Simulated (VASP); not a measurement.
Runs of VASP 6.6.1 on SnS2. It takes space group Fd-3m (No. 227, cubic). Conventional cell: a = 10.357 Å, b = 10.357 Å, c = 10.357 Å, α = 90.00°, β = 90.00°, γ = 90.00°. Sn (site symmetry -3m) is surrounded by 6 S at 2.57 Å. Around S (site symmetry 3m) lie 3 Sn at 2.57 Å. Measurements of this composition are mostly on another form, of space group No. 164.

```csv
potentials or basis,k mesh,cutoff (eV),smearing,gap on the mesh (eV),pressure (GPa),largest force (eV/Å)
"VASP PAW PBE potentials, release 64 (Sn_d, S_h)",4 × 4 × 4,900,gaussian 0.02 eV,1.08,0.0,0.01
"VASP PAW PBE potentials, release 64 (Sn_d, S)",4 × 4 × 4,700,gaussian 0.02 eV,1.08,0.0,-
"VASP PAW PBE potentials, release 64 (Sn_d, S)",6 × 6 × 6,520,gaussian 0.02 eV,1.07,0.0,-
"VASP PAW PBE potentials, release 64 (Sn_d, S)",4 × 4 × 4,520,gaussian 0.5 eV,(a),0.0,0.02
```

Alike in all rows: task single point; level PBEsol; no spin polarisation; cell as given.

Task: Fill in the values left out.

Result: (a) 1.09.

Caveats: the PAW data sets were made with another functional, which shifts forces and pressure a little; spin-orbit coupling is left out, which moves the levels of the heavy elements.

A k mesh can miss the band edges, and the runs leave out spin-orbit coupling on Sn.

Run times: 4 timed runs behind this (PBEsol single point; inputs of 12 atoms) needed 3.6 to 12 min of wall time each, on one MPI rank of AMD EPYC 7R43 (Zen 3). Launch command: `mpirun -np 1 vasp_std > vasp.out`. The hosts were shared with other jobs, which can slow a run.
